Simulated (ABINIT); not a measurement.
# Te2Pd (Merenskyite) (P-3m1) in ABINIT: notebook

One crystal, Te2Pd (Merenskyite), is run at these levels: AM05, revPBE; tasks: single point.

Program: ABINIT 10.8.3 (patched build). These are calculated values, not measurements. Logs are shortened: lines on timing, memory, paths and dates and some standing lists are left out, and cuts for length are marked. The log counts tension as positive stress, the text compression.

**1. The crystal as given**

Symmetry: P-3m1, No. 164, trigonal system. The conventional cell has a = 4.037 Å, b = 4.037 Å, c = 5.126 Å, α = 90.00°, β = 90.00°, γ = 120.00°. Te (site symmetry 3m) has 3 Pd at 2.66 Å as nearest neighbours. Around Pd (site symmetry -3m) lie 6 Te at 2.66 Å.

**2. Single point, AM05**

Contents of run.abi:

```
# Pseudopotentials
pp_dirpath "./"
pseudos "Te.GGA_PBE-JTH.xml, Pd.GGA_PBE-JTH.xml"

# Structure
acell 3*1.0 Angstrom
rprim
     4.0365000000     0.0000000000     0.0000000000
    -2.0182500000     3.4957115424     0.0000000000
     0.0000000000     0.0000000000     5.1262000000
ntypat 2
znucl 52 46
natom 3
typat 1 1 2
xcart
     3.8139397514     2.2019791417     7.2653355450
    -0.0000000004     4.4039582841     2.4217785150
     0.0000000000     0.0000000000     0.0000000000

# Plane-wave basis
ecut 26.0
pawecutdg 48.0
pawxcdev 0

# k points
kptopt 1
ngkpt 8 8 5
nshiftk 1
shiftk 0.0 0.0 0.0

# Exchange and correlation
ixc -120135

# Bands and occupations
nband 19
occopt 3
tsmear 0.05 eV

# SCF cycle
nstep 100
tolvrs 1.0e-9

# Output
iomode 3
prtwf 0
prteig 0
prtebands 0
enunit 1
prtden 1
prtvha 1
prtvclmb 1
prtpot 1
```

Potentials or basis: JTH PAW PBE v2.0.

Started as:

```
$ abinit run.abi > log 2>&1
```

run.abo:

```text
.Version 10.8.3 of ABINIT
 Symmetries : space group P-3 m 1 (#164); Bravais hP (primitive hexag.)
================================================================================
 Values of the parameters that define the memory need of the present run
     intxc =       0    ionmov =       0      iscf =      17    lmnmax =      18
     lnmax =       6     mgfft =      48  mpssoang =       3    mqgrid =    3022
     natom =       3  nloc_mem =       2    nspden =       1   nspinor =       1
    nsppol =       1      nsym =      12    n1xccc =       1    ntypat =       2
    occopt =       3   xclevel =       2
       mpw =        3116          nfft =       62208          nkpt =          40
 PAW method is used; the additional fine FFT grid is defined by:
   mgfftf=        64    nfftf =    147456
================================================================================
================================================================================

--------------------------------------------------------------------------------
------------- Echo of variables that govern the present computation ------------
--------------------------------------------------------------------------------
 -outvars: echo values of preprocessed input variables --------
            acell      1.8897261259E+00  1.8897261259E+00  1.8897261259E+00 Bohr
              amu      1.27600000E+02  1.06420000E+02
             ecut      2.60000000E+01 Hartree
           enunit           1
              ixc     -120135
         kptrlatt        8    0    0      0    8    0      0    0    5
          kptrlen      4.84355703E+01
            natom           3
            nband          19
            ngfft          36      36      48
          ngfftdg          48      48      64
             nkpt          40
            nstep         100
             nsym          12
           ntypat           2
           occopt           3
        pawecutdg      4.80000000E+01 Hartree
         pawxcdev           0
        prtebands           0
           prteig           0
           prtpot           1
         prtvclmb           1
           prtvha           1
            prtwf           0
            rprim      4.0365000000E+00  0.0000000000E+00  0.0000000000E+00
                      -2.0182500000E+00  3.4957115424E+00  0.0000000000E+00
                       0.0000000000E+00  0.0000000000E+00  5.1262000000E+00
          spgroup         164
           tolvrs      1.00000000E-09
           tsmear      1.83746611E-03 Hartree
            typat      1  1  2
           useylm           1
           xangst      2.0182500000E+00  1.1652371808E+00  3.8446499991E+00
                      -7.4690253982E-17  2.3304743616E+00  1.2815500009E+00
                       0.0000000000E+00  0.0000000000E+00  0.0000000000E+00
            xcart      3.8139397536E+00  2.2019791434E+00  7.2653355483E+00
                      -1.4114412430E-16  4.4039582869E+00  2.4217785183E+00
                       0.0000000000E+00  0.0000000000E+00  0.0000000000E+00
             xred      6.6666666667E-01  3.3333333333E-01  7.4999999983E-01
                       3.3333333333E-01  6.6666666667E-01  2.5000000017E-01
                       0.0000000000E+00  0.0000000000E+00  0.0000000000E+00
            znucl       52.00000   46.00000

================================================================================

 chkinp: Checking input parameters for consistency.

================================================================================
== DATASET  1 ==================================================================

--- !DatasetInfo
iteration_state: {dtset: 1, }
dimensions: {natom: 3, nkpt: 40, mband: 19, nsppol: 1, nspinor: 1, nspden: 1, mpw: 3116, }
cutoff_energies: {ecut:  26.0, pawecutdg:  48.0, }
electrons: {nelect:   3.00000000E+01, charge:   0.00000000E+00, occopt:   3.00000000E+00, tsmear:   1.83746611E-03, }
meta: {optdriver: 0, ionmov: 0, optcell: 0, iscf: 17, paral_kgb: 0, }
...

 Real(R)+Recip(G) space primitive vectors, cartesian coordinates (Bohr,Bohr^-1):
 R(1)=  7.6278795  0.0000000  0.0000000  G(1)=  0.1310980  0.0756895  0.0000000
 R(2)= -3.8139398  6.6059374  0.0000000  G(2)=  0.0000000  0.1513790  0.0000000
 R(3)=  0.0000000  0.0000000  9.6871141  G(3)=  0.0000000  0.0000000  0.1032299
 Unit cell volume ucvol=  4.8812685E+02 bohr^3
 Angles (23,13,12)=  9.00000000E+01  9.00000000E+01  1.20000000E+02 degrees

 Coarse grid specifications (used for wave-functions):

 getcut: wavevector=  0.0000  0.0000  0.0000  ngfft=  36  36  48
         ecut(hartree)=     26.000   => boxcut(ratio)=   2.05611

 Fine grid specifications (used for densities):

 getcut: wavevector=  0.0000  0.0000  0.0000  ngfft=  48  48  64
         ecut(hartree)=     48.000   => boxcut(ratio)=   2.01768

[... 66 lines left out ...]
- [ -3.8139398,   6.6059374,   0.0000000, ]
- [  0.0000000,   0.0000000,   9.6871141, ]
lattice_lengths: [   7.62788,    7.62788,    9.68711, ]
lattice_angles: [ 90.000,  90.000, 120.000, ] # degrees, (23, 13, 12)
lattice_volume:   4.8812685E+02
convergence: {deltae: -3.070E-12, res2:  1.110E-10, residm:  3.080E-06, diffor: null, }
etotal    :  -1.45441510E+02
entropy   :   0.00000000E+00
fermie    :  -1.25720011E-01
cartesian_stress_tensor: # hartree/bohr^3
- [ -1.20532478E-04,   0.00000000E+00,   0.00000000E+00, ]
- [  0.00000000E+00,  -1.20532478E-04,   0.00000000E+00, ]
- [  0.00000000E+00,   0.00000000E+00,  -8.38600347E-05, ]
pressure_GPa:   3.1865E+00
xred      :
- [  6.6667E-01,   3.3333E-01,   7.5000E-01, Te]
- [  3.3333E-01,   6.6667E-01,   2.5000E-01, Te]
- [  0.0000E+00,   0.0000E+00,   0.0000E+00, Pd]
cartesian_forces: # hartree/bohr
- [ -0.00000000E+00,  -0.00000000E+00,  -1.45866931E-02, ]
- [ -0.00000000E+00,  -0.00000000E+00,   1.45866931E-02, ]
- [ -0.00000000E+00,  -0.00000000E+00,   1.15648232E-18, ]
force_length_stats: {min:   1.15648232E-18, max:   1.45866931E-02, mean:   9.72446205E-03, }
...

 Integrated electronic density in atomic spheres:
 ------------------------------------------------
 Atom  Sphere_radius  Integrated_density
    1        2.31107          3.08693236
    2        2.31107          3.08693236
    3        2.51165         17.06596338

================================================================================

 ----iterations are completed or convergence reached----

 Mean square residual over all n,k,spin=   53.028E-10; max=  30.800E-07
 reduced coordinates (array xred) for    3 atoms
       0.666666666667      0.333333333333      0.749999999829
       0.333333333333      0.666666666667      0.250000000171
       0.000000000000      0.000000000000      0.000000000000
 rms dE/dt=  6.6611E-02; max dE/dt=  1.4130E-01; dE/dt below (all hartree)
    1       0.000000000000      0.000000000000      0.141302959654
    2       0.000000000000      0.000000000000     -0.141302959654
    3       0.000000000000      0.000000000000      0.000000000000

 cartesian coordinates (angstrom) at end:
    1      2.01825000000000     1.16523718080000     3.84464999912309
    2     -0.00000000000000     2.33047436160000     1.28155000087691
    3      0.00000000000000     0.00000000000000     0.00000000000000

 cartesian forces (hartree/bohr) at end:
    1     -0.00000000000000    -0.00000000000000    -0.01458669307306
    2     -0.00000000000000    -0.00000000000000     0.01458669307306
    3     -0.00000000000000    -0.00000000000000     0.00000000000000
 frms,max,avg= 6.8762331E-03 1.4586693E-02   0.000E+00  0.000E+00  0.000E+00 h/b

 cartesian forces (eV/Angstrom) at end:
    1     -0.00000000000000    -0.00000000000000    -0.75007791596819
    2     -0.00000000000000    -0.00000000000000     0.75007791596819
    3     -0.00000000000000    -0.00000000000000     0.00000000000000
 frms,max,avg= 3.5359012E-01 7.5007792E-01   0.000E+00  0.000E+00  0.000E+00 e/A
 length scales=  1.889726125908  1.889726125908  1.889726125908 bohr
              =  1.000000000000  1.000000000000  1.000000000000 angstroms
 Fermi (or HOMO) energy (eV) =  -3.42102   Average Vxc (eV)= -10.52156
 Eigenvalues (   eV  ) for nkpt=  40  k points:
 kpt#   1, nband= 19, wtk=  0.00313, kpt=  0.0000  0.0000  0.0000 (reduced coord)
 -88.67067  -54.52386  -54.52386  -54.38509  -17.20909  -13.78904   -9.70535   -8.92942
  -8.92942   -7.09025   -7.09025   -5.81147   -3.66257   -3.66257   -2.59702   -2.59702
  -1.69537   -0.47460    1.77744
 prteigrs : prtvol=0 or 1, do not print more k-points.

--- !EnergyTerms
iteration_state     : {dtset: 1, }
comment             : Components of total free energy in Hartree
kinetic             :  1.79794359036672E+01
hartree             :  3.98473199322739E+01
xc                  : -1.23368903952402E+01
Ewald energy        : -8.60764963200479E+01
psp_core            :  1.63399254020210E+01
local_psp           : -1.08899864407550E+02
PAW spherical_terms : -1.22943859751965E+01
internal            : -1.45440955860072E+02
'-kT*entropy'       : -5.48929537733710E-04
total_energy        : -1.45441504789610E+02
total_energy_eV     : -3.95766496302677E+03
...

--- !EnergyTermsDC
iteration_state     : {dtset: 1, }
comment             : '"Double-counting" decomposition of free energy'
band_energy         : -2.54447443277262E+01
Ewald energy        : -8.60764963200479E+01
psp_core            :  1.63399254020210E+01
xc_dc               : -4.11817440137494E+01
PAW spherical_terms : -9.07790228854467E+00
internal            : -1.45440961548047E+02
'-kT*entropy'       : -5.48929537733710E-04
total_energy_dc     : -1.45441510477585E+02
total_energy_dc_eV  : -3.95766511780445E+03
...

--- !EnergyTermsWithPAWCore
iteration_state     : {dtset: 1, }
comment             : 'Components of total free energy, including PAW core contributions'
Total energy        : -1.86200043093182E+04
Total energy DC     : -1.86200043150062E+04
Total energy (eV)   : -5.06676129162689E+05
Total energy DC (eV): -5.06676129317466E+05
...

 Cartesian components of stress tensor (hartree/bohr^3)
  sigma(1 1)= -1.20532478E-04  sigma(3 2)=  0.00000000E+00
  sigma(2 2)= -1.20532478E-04  sigma(3 1)=  0.00000000E+00
  sigma(3 3)= -8.38600347E-05  sigma(2 1)=  0.00000000E+00

-Cartesian components of stress tensor (GPa)         [Pressure=  3.1865E+00 GPa]
- sigma(1 1)= -3.54618793E+00  sigma(3 2)=  0.00000000E+00
- sigma(2 2)= -3.54618794E+00  sigma(3 1)=  0.00000000E+00
- sigma(3 3)= -2.46724740E+00  sigma(2 1)=  0.00000000E+00

== END DATASET(S) ==============================================================
================================================================================

 -outvars: echo values of variables after computation  --------
            acell      1.8897261259E+00  1.8897261259E+00  1.8897261259E+00 Bohr
           etotal     -1.4544151048E+02
            fcart     -0.0000000000E+00 -0.0000000000E+00 -1.4586693073E-02
                      -0.0000000000E+00 -0.0000000000E+00  1.4586693073E-02
                      -0.0000000000E+00 -0.0000000000E+00  1.1564823173E-18
            rprim      4.0365000000E+00  0.0000000000E+00  0.0000000000E+00
                      -2.0182500000E+00  3.4957115424E+00  0.0000000000E+00
                       0.0000000000E+00  0.0000000000E+00  5.1262000000E+00
           strten     -1.2053247789E-04 -1.2053247835E-04 -8.3860034677E-05
                       0.0000000000E+00  0.0000000000E+00  0.0000000000E+00
           xangst      2.0182500000E+00  1.1652371808E+00  3.8446499991E+00
                      -7.4690253982E-17  2.3304743616E+00  1.2815500009E+00
                       0.0000000000E+00  0.0000000000E+00  0.0000000000E+00
             xred      6.6666666667E-01  3.3333333333E-01  7.4999999983E-01
                       3.3333333333E-01  6.6666666667E-01  2.5000000017E-01
                       0.0000000000E+00  0.0000000000E+00  0.0000000000E+00
 Calculation completed.
```

It took 1.7 min on 1 thread of Intel Xeon 6975P-C (Granite Rapids), shared host; peak memory 0.21 GiB.

Results:

- Free energy: -3957.6651 eV
- Pressure: 3.2 GPa
- Largest force: 0.750 eV/Å
- Band gap on the k mesh: none (metal or under the smearing width)
- Valence electrons inside the program's atomic spheres: Te 3.09; Pd 17.07

Forces in eV/Å, atoms in the order of the input:
```
Te   0.000  0.000 -0.750
Te   0.000  0.000  0.750
Pd   0.000  0.000  0.000
```

Stress tensor (GPa, compression positive):
```
3.55 0.00 0.00
0.00 3.55 0.00
0.00 0.00 2.47
```

Caveat: the PAW data sets were made with another functional, which shifts forces and pressure a little; the cell's inner coordinates are idealised or old, which leaves forces on the atoms. Spin-orbit coupling is left out, which matters for the levels of Te.

**3. Single point, revPBE**

Edit run.abi of step 2 so:

```diff
@@ -31,3 +31,3 @@
 # Exchange and correlation
-ixc -120135
+ixc 14
```

Potentials or basis: JTH PAW PBE v2.0.

Started as:

```
$ abinit run.abi > log 2>&1
```

Wall time 94 s (1 thread of Intel Xeon 6975P-C (Granite Rapids), shared host); peak memory 0.21 GiB.

The run converged. Its results:

| Item | Value |
| --- | --- |
| Free energy | -3954.2900 eV |
| Pressure | 9.2 GPa |
| Largest force | 1.134 eV/Å |
| Band gap on the k mesh | none (metal or under the smearing width) |
| Valence electrons inside the program's atomic spheres | Te 3.09; Pd 17.07 |

Forces on the atoms (eV/Å):
```
Te   0.000  0.000 -1.134
Te   0.000  0.000  1.134
Pd   0.000  0.000  0.000
```

Stress tensor (GPa, compression positive):
```
9.85 0.00 0.00
0.00 9.85 0.00
0.00 0.00 7.80
```

Levels at points of the mesh, in eV from the Fermi level:
```
           k point  band 12  band 13  band 14  band 15  band 16  band 17  band 18  band 19
(0.00, 0.00, 0.00)    -2.42    -0.25    -0.25     0.80     0.80     1.72     3.01     5.31
(0.50, 0.00, 0.00)    -3.39    -3.28    -3.01    -2.52     0.12     2.34     3.75     5.95
```

Caveat: the PAW data sets were made with another functional, which shifts forces and pressure a little; the cell's inner coordinates are idealised or old, which leaves forces on the atoms. Spin-orbit coupling is left out, which matters for the levels of Te.
